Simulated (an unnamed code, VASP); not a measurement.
Given: the input of a run of the unnamed code on HgSe.

Contents of input.yaml:

```yaml
crystal:
  lattice:
    - [0.0, 3.039, 3.039]
    - [3.039, 0.0, 3.039]
    - [3.039, 3.039, 0.0]
  atoms:
    - { symbol: Hg, position: [0.0, 0.0, 0.0] }
    - { symbol: Se, position: [0.75, 0.75, 0.75] }
hamiltonian:
  xc: pbe
  pseudopotentials: { kind: paw }
kpoints:
  mp_grid: { grid: [8, 8, 8] }
scf:
  occupations: { method: fermi_dirac, width: 0.05 }
output:
  forces: true
  stress: true
relax:
  f_tol: 0.01
  max_steps: 40
  cell: { stress_tol: 0.05 }
```

Potentials or basis: unnamed-code PAW.

Launch:

```bash
$ dft run input.yaml --threads 2 --pin off --max-ram 5632MiB --backend cpu --events-out ev --progress --plain --runs-dir out
```

Translate it to VASP 6.6.1. Potentials there: VASP PAW PBE potentials, release 64 (Hg, Se).

As run (the cutoff follows the program's own potentials):

Contents of INCAR:

```
PREC = Accurate ; ENCUT = 600
EDIFF = 1E-6 ; ISMEAR = -1
SIGMA = 0.05 ; LREAL = False
LASPH = True ; NELM = 100
ALGO = Normal ; ISIF = 3
LWAVE = False ; LCHARG = False
GGA = PE ; IBRION = 2
NSW = 60 ; EDIFFG = -0.005
```

File KPOINTS:

```
regular mesh
0
Gamma
  8 8 8
```

The input POSCAR:

```
HgSe
1.0
    0.0000000000      3.0390000000      3.0390000000
    3.0390000000      0.0000000000      3.0390000000
    3.0390000000      3.0390000000      0.0000000000
Hg Se
1 1
Direct
    0.0000000000      0.0000000000      0.0000000000
    0.7500000000      0.7500000000      0.7500000000
```

Potentials or basis: VASP PAW PBE potentials, release 64 (Hg, Se).

Command:

```console
$ cat potpaw_PBE.64/Hg/POTCAR potpaw_PBE.64/Se/POTCAR > POTCAR
$ mpirun -np 1 vasp_std > vasp.out
```

Both were run:

|  | VASP | unnamed code | unnamed code less VASP |
| --- | --- | --- | --- |
| relaxed volume (Å³/atom) | 30.80 | 30.67 | -0.125 |
| relaxed cell length with the largest relative difference (Å) | 4.433 | 4.427 | -0.0060 |
| energy change over the relaxation (meV/atom) | -39 | -35 | +4.3 |

The two sets of potentials don't hold the same shells in valence.

Caveats: the plane-wave basis is chosen anew once the cell has moved, so the energies of steps on either side of that aren't comparable (unnamed code). Spin-orbit coupling is left out, which matters for the levels of Hg. Zero-point motion and thermal expansion aren't in these numbers. PBE usually gives volumes a little too large and moduli too small.

How long it took:

|  | unnamed code | VASP |
| --- | --- | --- |
| wall time | 18 s | not given |
| run on | 2 threads | 1 core |
| processor | Intel Xeon at 2.5 GHz (Skylake/Cascade Lake) | Intel Xeon Platinum 8259CL (Skylake/Cascade Lake) |
| launch command | `dft run input.yaml --threads 2 --pin off --max-ram 5632MiB --backend cpu --events-out ev --progress --plain --runs-dir out` | `mpirun -np 1 vasp_std > vasp.out` |

Each time is that of a single run on a shared host, so it is rough. The unnamed code's time covers its whole relaxation, of 5 steps. The unnamed code was a development build.
